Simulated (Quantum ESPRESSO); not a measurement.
## NbRh under changes of volume

One of the cells (15.383 Å³/atom); the others are scaled copies at fixed shape and fractional positions:

```
Rh Nb
1.0
     2.84200    0.00000    0.00000
     0.00000    2.84200    0.00000
     0.00000    0.00000    3.80900
Rh Nb
1 1
Cartesian
  1.4210 1.4210 1.9045
  0.0000 0.0000 0.0000
```

| Quantity | Value |
| --- | --- |
| Program | Quantum ESPRESSO 7.5 |
| Functional | PBE |
| Potentials or basis | SSSP 1.3 efficiency PBE |
| Cutoff | 816 eV |
| Density cutoff | 5987 eV |
| k mesh | 9 × 9 × 7 |
| Occupations | fermi-dirac, width 0.05 eV |
| Spin | no spin polarisation |

```tsv
volume (Å³/atom)	energy over the lowest point (meV/atom)	pressure (GPa)
14.460	100.49	24.8
14.767	?	?
15.075	28.82	12.3
15.383	9.80	6.9
15.690	0.51	2.1
15.998	0.00	-2.2
16.306	7.32	-6.0
```

What does the run at 14.767 Å³/atom give?

Energy over the lowest point 58.65 meV/atom; pressure 18.2 GPa.

Worked out: A Birch-Murnaghan fit of order 3 (a polynomial in V^(-2/3)) to the other rows has its minimum at 15.86 Å³/atom with B0 = V·E''(V) = 221 GPa and B' = 4.5 at fixed shape and positions, which overstates the stiffness. It gives 58.69 meV/atom at 14.767 Å³/atom, against the run's 58.65, and -dE/dV = 18.6 GPa, against 18.2.

Energies are extrapolated to zero smearing.

Run times: 7 timed runs behind this (PBE single point; inputs of 2 atoms) took 26 to 37 s of wall time each (median 33 s), on one thread of Arm Neoverse V2. Launch command: `OMP_NUM_THREADS=1 pw.x -in pw.in > pw.out`. The hosts were shared, so the times are rough.
